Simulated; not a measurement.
The elements of this relaxed crystal are hidden behind letters.

```
lattice vectors (Å)
   1.2566    0.7255    4.1365
  -1.2566    0.7255    4.1365
   0.0000   -1.4509    4.1365
fractional positions
X 0.0000 0.0000 0.0000
Z 0.5000 0.5000 0.5000
```

Computed with an electronic-structure code, DFT PBE, scalar-relativistic, plane waves, PAW. Plane waves to 420 eV, a 24×24×24 mesh through Γ for the 2-atom cell and 0.10 eV Gaussian smearing; no spin polarisation.

```
Space group                                 : R-3m (No. 166)
Conventional cell                           : a = 2.513 Å, c = 12.410 Å
Volume per atom                             : 11.31 Å³
Density                                     : 8.97 g/cm³
Formation energy                            : +0.02 eV/atom
Gap on the 24×24×24 mesh of the 2-atom cell : 0 eV (a metal)
```

Energies are uncorrected and count from the elements' standard states at the same level.

Problem. X is a d-block element of period 4 and Z is a d-block element of period 4. Which elements are they?

Solution. X = Cu, Z = Ni, so the formula is CuNi, here in the CuPt (L1_1) type. Density times volume gives a mean mass of 8.97 × 11.31/1.6605 = 61.1 u per atom, and this set has 61.1 u. Cu is surrounded by 6 Cu at 2.51 Å and 6 Ni at 2.53 Å; Ni has 6 Ni at 2.51 Å and 6 Cu at 2.53 Å. Swapping Cu and Ni gives the same structure, so either order is right.

Trial moments died out on the coarse mesh, so the last step has no spin; another magnetic start might hold. Symmetry constrained the relaxation, so the result can be a saddle point.

Wall times with 2 atoms in the input, where recorded: PBE single point, 69 s; PBE cell relaxation (2 runs), 4.5 to 8.8 min each. They ran on one thread of Intel Xeon at 2.5 GHz (Skylake/Cascade Lake). Launch command: `dft run input.yaml --threads 1 --pin off --max-ram 2560MiB --backend cpu --events-out ev --progress --plain --runs-dir out`. The times give a sense of scale, and aren't a controlled comparison. The hosts were shared, and the program was a development build.
